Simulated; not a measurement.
# Compressing CaTl₃: a fit and a missing row

CaTl₃, Pm-3m, a = 4.888 Å. The structure is a COD entry; whether it is the stable form wasn't checked. The program: PBE, PAW, 420 eV, Γ-centred 10×10×10 mesh on 4 atoms, Gaussian smearing 0.10 eV; no spin polarisation. Symmetry fixes shape and atoms, so the cell is only scaled; pressure is positive in compression.

```tsv
V (Å³/atom)	P (GPa)
25.699	?
26.575	3.70
27.451	2.24
28.327	1.02
29.203	0.02
30.079	-0.82
30.955	-1.51
32.123	-2.26
```

Q: Take V0 = 29.203 Å³/atom, count pressures from its P0 = 0.02 GPa, fit the third-order Birch–Murnaghan form to the other rows, and predict the missing pressure.

A: With the Eulerian strain f = ½[(V0/V)^(2/3) − 1] and y = (P − P0)/[3f(1 + 2f)^(5/2)], the form is the line y = B0 + 1.5 B0 (B0′ − 4) f. Rows (f, y): 0.03244, 32.3; 0.02105, 31.7; 0.01026, 30.9; -0.00976, 30.1; -0.01905, 29.5; -0.03078, 28.9. Means f = 0.0006933, y = 30.567; Σ(Δf)² = 0.003003, ΣΔfΔy = 0.1597; the slope is their ratio. y = 30.53 + 53.17 f GPa, so B0 = 30.5 GPa and B0′ = 4 + 2 × (53.17)/(3 × 30.53) = 5.16. At V = 25.699, f = 0.04447, y = 32.89 and P = 5.45 GPa. The run gave 5.46 GPa, so the fit is 0.01 GPa too low, a small miss on the scale of the series.

Spin–orbit coupling is left out, which can shift energies with elements as heavy as these.

Cost: 8 runs of about 2.3 core-minutes in all, on Arm Neoverse V1 (shared hosts).